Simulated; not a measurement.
## From the elastic tensor of MnRh at 15 GPa (stress–strain coefficients) to moduli and sound speeds

Theory: DFT PBEsol, scalar-relativistic, plane waves, PAW. Settings: 420 eV plane-wave cutoff, Γ-centred 14×14×14 mesh, Gaussian smearing of 0.20 eV. Collinear spin, site moments 3.2, 0.6 μB.

It takes space group Pm-3m (No. 221, cubic). Conventional cell: a = 2.926 Å, b = 2.926 Å, c = 2.926 Å, α = 90.00°, β = 90.00°, γ = 90.00°. Mn (site symmetry m-3m) is surrounded by 8 Rh at 2.53 Å. Rh (site symmetry m-3m) has 8 Mn at 2.53 Å as nearest neighbours.

In a metal, frequencies and elastic constants depend on the k mesh and the smearing, soft modes and shear constants most. Other phases may be more stable at this pressure.

Relaxed-ion constants (GPa, on the Cartesian axes of the calculation):
C11 = 374.0, C12 = 225.2, C13 = 225.2, C22 = 374.0, C23 = 225.2, C33 = 374.0, C44 = 157.1, C55 = 157.1, C66 = 157.1 GPa; the others vanish.

Density 10.462 g/cm³; 2 atoms in 25.05 Å³.

The values that follow are for a polycrystal of randomly turned grains, by Hill's mean where one number stands.

With S = C⁻¹: B_V = (C11+C22+C33+2(C12+C13+C23))/9, G_V = (C11+C22+C33−C12−C13−C23+3(C44+C55+C66))/15, 1/B_R = S11+S22+S33+2(S12+S13+S23), 15/G_R = 4(S11+S22+S33−S12−S13−S23)+3(S44+S55+S66); Hill is their mean. Then v_l = √((B+4G/3)/ρ), v_t = √(G/ρ), v_m = [(2/v_t³+1/v_l³)/3]^(−1/3) and Θ = (ħ/k_B)·v_m·(6π²n/V)^(1/3) for n atoms in the volume V; E = 9BG/(3B+G), ν = (3B−2G)/(2(3B+G)) and A^U = 5G_V/G_R + B_V/B_R − 6.

```
Bulk modulus, Voigt / Reuss / Hill          : 274.8 / 274.8 / 274.8 GPa
Shear modulus, Voigt / Reuss / Hill         : 124.0 / 108.7 / 116.4 GPa
Young's modulus                             : 306 GPa
Poisson ratio                               : 0.314
Pugh ratio B/G                              : 2.36
Universal anisotropy index                  : 0.70
Longitudinal and transverse sound speeds    : 6411 and 3335 m/s
Debye temperature from the mean sound speed : 478 K
```

Cost: 1 run of about 3.2 core-minutes, on Arm Neoverse V2 (shared hosts).